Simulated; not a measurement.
Cd, hcp: geometry optimisation

These are results of DFT, revPBE, plane waves (420 eV) with PAW, scalar-relativistic, not measurements. (PAW data from PBE, frozen cores regenerated.)

k-point mesh 12×12×6, Fermi-Dirac smearing 0.1 eV, no spin polarisation. Cell and atoms relax.

Starting structure:

```xyz
2
Lattice="2.9789 0.0000 0.0000 -1.4894 2.5798 0.0000 0.0000 0.0000 5.6177" Properties=species:S:1:pos:R:3 pbc="T T T"
Cd    0.0000    1.7199    1.4044
Cd    1.4894    0.8599    4.2132
```

What cell does the relaxation end in?

P6_3/mmc with a = 3.041 Å, c = 6.022 Å (c/a = 1.980); 24.12 Å³ per atom against 21.59 at the start (11.7 %).

How much energy does the relaxation gain?

36.4 meV per atom.

Path of the relaxation (the plane waves are chosen anew near the end, which can shift the energy a little):

```json
{"step": "0", "E − E(final) (meV/atom)": "36.37", "V (Å³/atom)": "21.585", "P (GPa)": "4.97", "max force (eV/Å)": "0.000"}
{"step": "1", "E − E(final) (meV/atom)": "2.57", "V (Å³/atom)": "23.952", "P (GPa)": "0.04", "max force (eV/Å)": "0.000"}
{"step": "2", "E − E(final) (meV/atom)": "1.45", "V (Å³/atom)": "24.059", "P (GPa)": "-0.05", "max force (eV/Å)": "0.000"}
{"step": "3", "E − E(final) (meV/atom)": "0.88", "V (Å³/atom)": "24.138", "P (GPa)": "0.01", "max force (eV/Å)": "0.000"}
{"step": "4", "E − E(final) (meV/atom)": "0.82", "V (Å³/atom)": "24.118", "P (GPa)": "0.00", "max force (eV/Å)": "0.000"}
{"step": "5", "E − E(final) (meV/atom)": "0.00", "V (Å³/atom)": "24.118", "P (GPa)": "-0.01", "max force (eV/Å)": "0.000"}
```

The revPBE relaxation behind this (2 atoms in its input) took 26 s on 2 threads (processor not recorded). The program was a development build.
